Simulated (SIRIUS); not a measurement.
Write the native input for SIRIUS 7.12.0 that does the following.

| Quantity | Value |
| --- | --- |
| Task | single point |
| Functional | PBEsol |
| Potentials or basis | all-electron FP-LAPW |
| Cutoff | 361 eV |
| Basis | apw+lo standard |
| k mesh | 10 × 10 × 10 |
| Occupations | fermi-dirac, width 0.05 eV |
| Spin | no spin polarisation |
| Muffin tin radii | Cu 2.05, N 1.36, Ta 2.26 bohr |
| Basis cutoff (gk_cutoff) | 5.15 1/bohr |
| Cutoff of density and potential (pw_cutoff) | 27 1/bohr |
| lmax of the basis | 13 |
| lmax of density and potential | 8 |
| Valence relativity | iora |
| Core states | Cu 1s2s2p, N 1s, Ta 1s2s2p3s3p3d4s4p4d |
| Local orbitals (radial functions) | Cu 13, N 10, Ta 17 |
| Reference energy of the basis | 0.31 Ha |
| Smallest sphere radius times basis cutoff | 7 |
| Start of the SCF | LDA density |

Crystal: TaCuN2.

```
Ta Cu N
1.0
     1.56800    0.90529    5.81267
    -1.56800    0.90529    5.81267
     0.00000   -1.81057    5.81267
Ta Cu N
1 1 2
Direct
  0.50000 0.50000 0.50000
  0.00000 0.00000 0.00000
  0.88100 0.88100 0.88100
  0.11900 0.11900 0.11900
```

The input as run:

sirius.json

```json
{
  "control": {
    "processing_unit": "cpu",
    "std_evp_solver_name": "lapack",
    "gen_evp_solver_name": "lapack",
    "verbosity": 2,
    "print_forces": true,
    "ortho_rf": true,
    "use_second_variation": true,
    "rmt_max": 3.0,
    "num_bands_to_print": 24,
    "save_wf": true
  },
  "parameters": {
    "electronic_structure_method": "full_potential_lapwlo",
    "xc_functionals": ["XC_GGA_X_PBE_SOL", "XC_GGA_C_PBE_SOL"],
    "core_relativity": "dirac",
    "valence_relativity": "iora",
    "num_fv_states": 41,
    "smearing": "fermi_dirac",
    "smearing_width": 0.0018374661,
    "pw_cutoff": 27,
    "gk_cutoff": 5.15,
    "lmax_apw": 13,
    "lmax_rho": 8,
    "lmax_pot": 8,
    "num_mag_dims": 0,
    "auto_rmt": 0,
    "ngridk": [10, 10, 10],
    "shiftk": [0, 0, 0],
    "num_dft_iter": 80,
    "energy_tol": 1e-07,
    "density_tol": 1e-05,
    "use_symmetry": true
  },
  "settings": {"tol_ne": 1e-10},
  "iterative_solver": {"type": "exact"},
  "mixer": {"type": "anderson", "beta": 0.5, "max_history": 8},
  "unit_cell": {
    "lattice_vectors": [
      [2.9630905634, 1.7107411344, 10.9843480538],
      [-2.9630905634, 1.7107411344, 10.9843480538],
      [0.0, -3.4214822689, 10.9843480538]
    ],
    "atom_types": ["Cu", "N", "Ta"],
    "atom_files": {"Cu": "Cu.json", "N": "N.json", "Ta": "Ta.json"},
    "atoms": {"Cu": [[0.0, 0.0, 0.0]], "N": [[0.881, 0.881, 0.881], [0.119, 0.119, 0.119]], "Ta": [[0.5, 0.5, 0.5]]}
  }
}
```

Cu.json

```json
{
  "name": "copper",
  "symbol": "Cu",
  "number": 29,
  "mass": 63.546,
  "rmin": 1e-06,
  "rmt": 2.05,
  "nrmt": 800,
  "rinf": 15.61,
  "core": "1s2s2p",
  "valence": [
    {"basis": [{"enu": 0.11, "dme": 0, "n": 0, "auto": 0}, {"enu": 0.11, "dme": 1, "n": 0, "auto": 0}]},
    {"l": 0, "n": 1, "basis": [{"enu": 0.21, "dme": 0, "n": 0, "auto": 0}]},
    {"l": 1, "n": 2, "basis": [{"enu": 0.21, "dme": 0, "n": 0, "auto": 0}]},
    {"l": 2, "n": 3, "basis": [{"enu": 0.21, "dme": 0, "n": 0, "auto": 0}]},
    {"l": 3, "n": 4, "basis": [{"enu": 0.21, "dme": 0, "n": 0, "auto": 0}]}
  ],
  "lo": [
    {"l": 0, "basis": [{"enu": 0.21, "dme": 0, "n": 0, "auto": 0}, {"enu": 0.21, "dme": 1, "n": 0, "auto": 0}]},
    {
      "l": 0,
      "basis": [{"enu": -3.7959, "dme": 0, "n": 3, "auto": 1}, {"enu": -3.7959, "dme": 1, "n": 3, "auto": 1}]
    },
    {
      "l": 0,
      "basis": [{"enu": -3.7959, "dme": 1, "n": 3, "auto": 1}, {"enu": 0.21, "dme": 0, "n": 0, "auto": 0}]
    },
    {"l": 0, "basis": [{"enu": 0.21, "dme": 0, "n": 0, "auto": 0}, {"enu": 4.0173, "dme": 0, "n": 0, "auto": 0}]},
    {"l": 1, "basis": [{"enu": 0.21, "dme": 0, "n": 0, "auto": 0}, {"enu": 0.21, "dme": 1, "n": 0, "auto": 0}]},
    {
      "l": 1,
      "basis": [{"enu": -2.2553, "dme": 0, "n": 3, "auto": 1}, {"enu": -2.2553, "dme": 1, "n": 3, "auto": 1}]
    },
    {
      "l": 1,
      "basis": [{"enu": -2.2553, "dme": 1, "n": 3, "auto": 1}, {"enu": 0.21, "dme": 0, "n": 0, "auto": 0}]
    },
    {"l": 1, "basis": [{"enu": 0.21, "dme": 0, "n": 0, "auto": 0}, {"enu": 4.5883, "dme": 0, "n": 0, "auto": 0}]},
    {"l": 2, "basis": [{"enu": 0.21, "dme": 0, "n": 0, "auto": 0}, {"enu": 0.21, "dme": 1, "n": 0, "auto": 0}]},
    {"l": 2, "basis": [{"enu": 0.21, "dme": 1, "n": 0, "auto": 0}, {"enu": 0.21, "dme": 2, "n": 0, "auto": 0}]},
    {"l": 2, "basis": [{"enu": 0.21, "dme": 0, "n": 0, "auto": 0}, {"enu": 3.9221, "dme": 0, "n": 0, "auto": 0}]},
    {"l": 3, "basis": [{"enu": 0.21, "dme": 0, "n": 0, "auto": 0}, {"enu": 0.21, "dme": 1, "n": 0, "auto": 0}]},
    {"l": 3, "basis": [{"enu": 0.21, "dme": 0, "n": 0, "auto": 0}, {"enu": 4.3504, "dme": 0, "n": 0, "auto": 0}]}
  ],
  "free_atom": [... radial grid and density of the free atom, the start of the SCF ...]
}
```

N.json

```json
{
  "name": "nitrogen",
  "symbol": "N",
  "number": 7,
  "mass": 14.0067,
  "rmin": 1e-06,
  "rmt": 1.36,
  "nrmt": 800,
  "rinf": 13.03,
  "core": "1s",
  "valence": [
    {"basis": [{"enu": 0.11, "dme": 0, "n": 0, "auto": 0}, {"enu": 0.11, "dme": 1, "n": 0, "auto": 0}]},
    {"l": 0, "n": 1, "basis": [{"enu": 0.0548, "dme": 0, "n": 0, "auto": 0}]},
    {"l": 1, "n": 2, "basis": [{"enu": 0.21, "dme": 0, "n": 0, "auto": 0}]},
    {"l": 2, "n": 3, "basis": [{"enu": 0.21, "dme": 0, "n": 0, "auto": 0}]},
    {"l": 3, "n": 4, "basis": [{"enu": 0.21, "dme": 0, "n": 0, "auto": 0}]}
  ],
  "lo": [
    {
      "l": 0,
      "basis": [{"enu": 0.0548, "dme": 0, "n": 0, "auto": 0}, {"enu": 0.0548, "dme": 1, "n": 0, "auto": 0}]
    },
    {
      "l": 0,
      "basis": [{"enu": 0.0548, "dme": 1, "n": 0, "auto": 0}, {"enu": 0.0548, "dme": 2, "n": 0, "auto": 0}]
    },
    {
      "l": 0,
      "basis": [{"enu": 0.0548, "dme": 0, "n": 0, "auto": 0}, {"enu": 6.5426, "dme": 0, "n": 0, "auto": 0}]
    },
    {"l": 1, "basis": [{"enu": 0.21, "dme": 0, "n": 0, "auto": 0}, {"enu": 0.21, "dme": 1, "n": 0, "auto": 0}]},
    {"l": 1, "basis": [{"enu": 0.21, "dme": 1, "n": 0, "auto": 0}, {"enu": 0.21, "dme": 2, "n": 0, "auto": 0}]},
    {"l": 1, "basis": [{"enu": 0.21, "dme": 0, "n": 0, "auto": 0}, {"enu": 7.6711, "dme": 0, "n": 0, "auto": 0}]},
    {"l": 2, "basis": [{"enu": 0.21, "dme": 0, "n": 0, "auto": 0}, {"enu": 0.21, "dme": 1, "n": 0, "auto": 0}]},
    {"l": 2, "basis": [{"enu": 0.21, "dme": 1, "n": 0, "auto": 0}, {"enu": 0.21, "dme": 2, "n": 0, "auto": 0}]},
    {"l": 2, "basis": [{"enu": 0.21, "dme": 0, "n": 0, "auto": 0}, {"enu": 8.6443, "dme": 0, "n": 0, "auto": 0}]},
    {"l": 3, "basis": [{"enu": 0.21, "dme": 0, "n": 0, "auto": 0}, {"enu": 0.21, "dme": 1, "n": 0, "auto": 0}]}
  ],
  "free_atom": [... radial grid and density of the free atom, the start of the SCF ...]
}
```

Ta.json

```json
{
  "name": "tantalum",
  "symbol": "Ta",
  "number": 73,
  "mass": 180.94788,
  "rmin": 1e-06,
  "rmt": 2.26,
  "nrmt": 800,
  "rinf": 15.8,
  "core": "1s2s2p3s3p3d4s4p4d",
  "valence": [
    {"basis": [{"enu": 0.11, "dme": 0, "n": 0, "auto": 0}, {"enu": 0.11, "dme": 1, "n": 0, "auto": 0}]},
    {"l": 0, "n": 1, "basis": [{"enu": 0.21, "dme": 0, "n": 0, "auto": 0}]},
    {"l": 1, "n": 2, "basis": [{"enu": 0.21, "dme": 0, "n": 0, "auto": 0}]},
    {"l": 2, "n": 3, "basis": [{"enu": 0.21, "dme": 0, "n": 0, "auto": 0}]},
    {"l": 3, "n": 4, "basis": [{"enu": 0.21, "dme": 0, "n": 0, "auto": 0}]},
    {"l": 4, "n": 5, "basis": [{"enu": 0.21, "dme": 0, "n": 0, "auto": 0}]}
  ],
  "lo": [
    {"l": 0, "basis": [{"enu": 0.21, "dme": 0, "n": 0, "auto": 0}, {"enu": 0.21, "dme": 1, "n": 0, "auto": 0}]},
    {
      "l": 0,
      "basis": [{"enu": -2.3272, "dme": 0, "n": 5, "auto": 1}, {"enu": -2.3272, "dme": 1, "n": 5, "auto": 1}]
    },
    {
      "l": 0,
      "basis": [{"enu": -2.3272, "dme": 1, "n": 5, "auto": 1}, {"enu": 0.21, "dme": 0, "n": 0, "auto": 0}]
    },
    {"l": 0, "basis": [{"enu": 0.21, "dme": 0, "n": 0, "auto": 0}, {"enu": 3.3426, "dme": 0, "n": 0, "auto": 0}]},
    {"l": 1, "basis": [{"enu": 0.21, "dme": 0, "n": 0, "auto": 0}, {"enu": 0.21, "dme": 1, "n": 0, "auto": 0}]},
    {
      "l": 1,
      "basis": [{"enu": -1.1003, "dme": 0, "n": 5, "auto": 1}, {"enu": -1.1003, "dme": 1, "n": 5, "auto": 1}]
    },
    {
      "l": 1,
      "basis": [{"enu": -1.1003, "dme": 1, "n": 5, "auto": 1}, {"enu": 0.21, "dme": 0, "n": 0, "auto": 0}]
    },
    {"l": 1, "basis": [{"enu": 0.21, "dme": 0, "n": 0, "auto": 0}, {"enu": 3.8125, "dme": 0, "n": 0, "auto": 0}]},
    {"l": 2, "basis": [{"enu": 0.21, "dme": 0, "n": 0, "auto": 0}, {"enu": 0.21, "dme": 1, "n": 0, "auto": 0}]},
    {"l": 2, "basis": [{"enu": 0.21, "dme": 1, "n": 0, "auto": 0}, {"enu": 0.21, "dme": 2, "n": 0, "auto": 0}]},
    {"l": 2, "basis": [{"enu": 0.21, "dme": 0, "n": 0, "auto": 0}, {"enu": 3.2643, "dme": 0, "n": 0, "auto": 0}]},
    {"l": 3, "basis": [{"enu": 0.21, "dme": 0, "n": 0, "auto": 0}, {"enu": 0.21, "dme": 1, "n": 0, "auto": 0}]},
    {
      "l": 3,
      "basis": [{"enu": -0.5747, "dme": 0, "n": 4, "auto": 1}, {"enu": -0.5747, "dme": 1, "n": 4, "auto": 1}]
    },
    {
      "l": 3,
      "basis": [{"enu": -0.5747, "dme": 1, "n": 4, "auto": 1}, {"enu": 0.21, "dme": 0, "n": 0, "auto": 0}]
    },
    {"l": 3, "basis": [{"enu": 0.21, "dme": 0, "n": 0, "auto": 0}, {"enu": 4.7523, "dme": 0, "n": 0, "auto": 0}]},
    {"l": 4, "basis": [{"enu": 0.21, "dme": 0, "n": 0, "auto": 0}, {"enu": 0.21, "dme": 1, "n": 0, "auto": 0}]},
    {"l": 4, "basis": [{"enu": 0.21, "dme": 0, "n": 0, "auto": 0}, {"enu": 3.9691, "dme": 0, "n": 0, "auto": 0}]}
  ],
  "free_atom": [... radial grid and density of the free atom, the start of the SCF ...]
}
```

sirius_start.json

```json
{
  "control": {
    "processing_unit": "cpu",
    "std_evp_solver_name": "lapack",
    "gen_evp_solver_name": "lapack",
    "verbosity": 1,
    "print_forces": false,
    "ortho_rf": true,
    "use_second_variation": true,
    "rmt_max": 3.0,
    "num_bands_to_print": 24,
    "save_wf": false
  },
  "parameters": {
    "electronic_structure_method": "full_potential_lapwlo",
    "xc_functionals": ["XC_LDA_X", "XC_LDA_C_PW"],
    "core_relativity": "dirac",
    "valence_relativity": "iora",
    "num_fv_states": 41,
    "smearing": "fermi_dirac",
    "smearing_width": 0.0055123983,
    "pw_cutoff": 27,
    "gk_cutoff": 4.12,
    "lmax_apw": 13,
    "lmax_rho": 8,
    "lmax_pot": 8,
    "num_mag_dims": 0,
    "auto_rmt": 0,
    "ngridk": [4, 4, 4],
    "shiftk": [0, 0, 0],
    "num_dft_iter": 30,
    "energy_tol": 0.01,
    "density_tol": 0.05,
    "use_symmetry": true
  },
  "settings": {"tol_ne": 1e-10},
  "iterative_solver": {"type": "exact"},
  "mixer": {"type": "anderson", "beta": 0.5, "max_history": 8},
  "unit_cell": {
    "lattice_vectors": [
      [2.9630905634, 1.7107411344, 10.9843480538],
      [-2.9630905634, 1.7107411344, 10.9843480538],
      [0.0, -3.4214822689, 10.9843480538]
    ],
    "atom_types": ["Cu", "N", "Ta"],
    "atom_files": {"Cu": "Cu.json", "N": "N.json", "Ta": "Ta.json"},
    "atoms": {"Cu": [[0.0, 0.0, 0.0]], "N": [[0.881, 0.881, 0.881], [0.119, 0.119, 0.119]], "Ta": [[0.5, 0.5, 0.5]]}
  }
}
```

Potentials or basis: all-electron FP-LAPW, apw+lo standard.

Run with:

```bash
$ OMP_NUM_THREADS=1 sirius.scf --input=sirius_start.json --output=start.json
$ OMP_NUM_THREADS=1 sirius.scf --input=sirius.json --output=output.json --task=1
```

Results of the run:

```
Largest force                                     : 6.386 eV/Å
Band gap on the k mesh                            : 0.94 eV, indirect (least direct gap 1.38 eV)
All electrons inside the program's atomic spheres : Ta 70.27; Cu 27.36; N 5.23 (radii Cu 2.05, N 1.36, Ta 2.26 bohr)
```

Caveat: spin-orbit coupling is left out, which moves the levels of the heavy elements; forces of over 1 eV/Å show positions far from the minimum, so gaps and moduli don't describe the material at rest.

It took 53 min on 1 thread of Arm Neoverse V1, with other jobs on the host, peak memory 2.9 GiB.
